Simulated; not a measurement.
Sb6Br: the effect of functional

Slab: Sb6Br, a slab with vacuum.

```
Sb Br
1.0
     6.32000    0.00000    0.00000
     0.00000    6.32000    0.00000
     0.00000    0.00000   26.70400
Sb Br
12 2
Direct
  0.00000 0.00000 0.29958
  0.00000 0.50000 0.29958
  0.50000 0.00000 0.29958
  0.50000 0.50000 0.29958
  0.00000 0.00000 0.41791
  0.00000 0.50000 0.41791
  0.50000 0.00000 0.41791
  0.50000 0.50000 0.41791
  0.00000 0.00000 0.53625
  0.00000 0.50000 0.53625
  0.50000 0.00000 0.53625
  0.50000 0.50000 0.53625
  0.25000 0.75000 0.63736
  0.25000 0.75000 0.72663
```

The cell isn't the ideal one: Br2 (upright) over a hollow site of the (1 0 0) slab of Sb, cut from the database cell, not relaxed.

Alike in all runs:

| Property | Result |
| --- | --- |
| Program | unnamed code |
| Task | relaxation of the atoms |
| Potentials or basis | built-in PAW |
| k mesh | 4 × 4 × 1 |
| Occupations | fermi-dirac, width 0.05 eV |
| Spin | no spin polarisation |

Each run relaxes the cell or the atoms first.

| functional | cutoff | largest force (eV/Å) | work function (eV) |
| --- | --- | --- | --- |
| LDA | 420 eV (not typed: the program's choice for these potentials) | ? | ? |
| PBEsol | 420 eV (not typed: the program's choice for these potentials) | 0.08 | 5.78 |
| RPBE | 420 eV (not typed: the program's choice for these potentials) | 0.06 | 5.56 |
| revPBE | 420 eV (not typed: the program's choice for these potentials) | 0.06 | 5.59 |
| BLYP | 420 eV (not typed: the program's choice for these potentials) | 0.02 | 5.68 |
| r2SCAN | 500 eV (not typed: the program's choice for these potentials) | 0.08 | 5.59 |

Task: What does the run with functional LDA give?

Result: Largest force 0.09 eV/Å; work function 5.93 eV.

Caveats: the PAW data sets come from PBE, with cores solved anew for the run's functional, which leaves a small shift of forces and pressure.

Runs at the PBE level aren't shown here.

Wall time of the runs with 14 atoms in the input: PBEsol relaxation, 2.2 min; LDA relaxation, 2.2 min; RPBE relaxation, 2.6 min; revPBE relaxation, 3.5 min; BLYP relaxation, 3.5 min; r2SCAN relaxation, 7 min. They ran on 4 threads of Arm Neoverse V2. Launch command: `dft run input.yaml --threads 4 --pin off --max-ram 11264MiB --backend cpu --events-out ev --progress --plain --runs-dir out`. The times give a sense of scale, and aren't a controlled comparison. The hosts were shared with other jobs. The program was a development build.
